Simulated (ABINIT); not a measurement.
The system is NdN.

```
Nd N
1.0
     0.00000    2.56600    2.56600
     2.56600    0.00000    2.56600
     2.56600    2.56600    0.00000
Nd N
1 1
Direct
  0.50000 0.50000 0.50000
  0.00000 0.00000 0.00000
```

- Program: ABINIT 10.8.3 (patched build)
- Task: relaxation of cell and atoms
- Functional: LDA
- Potentials or basis: JTH PAW LDA v2.0
- Cutoff: 707 eV
- k mesh: 7 × 7 × 7
- Occupations: fermi-dirac, width 0.05 eV
- Spin: collinear spin, ferromagnetic start
- Starting moments: [3.0, 0.0] μB

At the start: pressure -14.3 GPa; volume 16.90 Å³/atom.

Problem. How do energy, volume and symmetry change on relaxing?

Solution. Over 5 steps the energy falls by 90.7 meV/atom and the volume is 15.07 Å³/atom (-10.8 %); space group Fm-3m (No. 225, to 0.05 Å); moment 2.96 μB per cell.

The path:
| step | energy change (eV) | largest force (eV/Å) | pressure (GPa) | volume (Å³) |
| --- | --- | --- | --- | --- |
| 1 | 0.0000 | 0.0000 | -14.28 | 33.79 |
| 2 | -0.1102 | 0.0000 | -9.77 | 32.34 |
| 3 | -0.1778 | 0.0000 | 2.51 | 29.70 |
| 4 | -0.1813 | 0.0000 | -0.23 | 30.19 |
| 5 | -0.1813 | 0.0000 | 0.00 | 30.15 |

Final structure:
```cif
data_structure
_symmetry_space_group_name_H-M 'P 1'
_symmetry_Int_Tables_number 1
_cell_length_a 3.4935
_cell_length_b 3.4935
_cell_length_c 3.4935
_cell_angle_alpha 60.000
_cell_angle_beta 60.000
_cell_angle_gamma 60.000
_cell_volume 30.15
loop_
_atom_site_label
_atom_site_type_symbol
_atom_site_fract_x
_atom_site_fract_y
_atom_site_fract_z
_atom_site_occupancy
Nd1 Nd 0.50000 0.50000 0.50000 1
N1 N 0.00000 0.00000 0.00000 1
```

Caveat: the magnetic or orbital state may not be the lowest; the volume moved by -11 % from the deposited cell, more than functionals usually miss; without U or exact exchange the f levels are misplaced, which can close gaps and shift moments and volumes.

Timing: the LDA cell relaxation behind this (2 atoms in its input) took 6.7 min of wall time on one thread of Arm Neoverse V1. Launch command: `abinit run.abi > log 2>&1`. The host was shared with other jobs.
